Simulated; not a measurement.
**Two states of CrCuO$_{2}$**

```
Cu O Cr
1.0
     2.98193    1.72162   11.43269
    -1.49096    0.86081    5.71634
     0.00000   -1.72161    5.71635
Cu O Cr
2 4 2
Direct
  0.00000 0.00000 0.00000
  0.50000 0.00000 0.00000
  0.05396 0.10792 0.10792
  0.55396 0.10792 0.10792
  0.44604 0.89208 0.89208
  0.94604 0.89208 0.89208
  0.25000 0.50000 0.50000
  0.75000 0.50000 0.50000
```

The numbers come from plane-wave PAW DFT: r2SCAN, with U_eff = 1.54 eV on Cr d, U_eff = 1.39 eV on Cu d (atomic projectors), 500 eV, 4×7×7 Γ-centred k points, fermi-dirac occupations (width 0.044 eV). Nothing was relaxed.

State A: Cr7 up, Cr8 down (collinear spin). State B: Cr7 up, Cr8 up (collinear spin).

Which state is lower, and how do they differ?

They are level within 1 meV an atom.

| state | free energy (meV/atom) | largest moment in a small sphere (μB) | net moment (μB/cell) | gap on mesh (eV) | pressure (GPa) | largest force (eV/Å) |
| --- | --- | --- | --- | --- | --- | --- |
| A | 0.0 | 2.46 | 0.00 | 2.16 | -0.6 | 0.20 |
| B | 0.7 | 2.49 | 6.00 | 1.87 | -0.2 | 0.08 |

Origin: a database entry at a rescaled volume. Caveats: an odd or shifted mesh can miss the band edges, so this level's true gap may be smaller.

Of two timed runs behind this (inputs of 8 atoms), the shorter needed 4.5 min of wall time and the longer 9.1 min, on one thread (processor not recorded). The program was a development build.
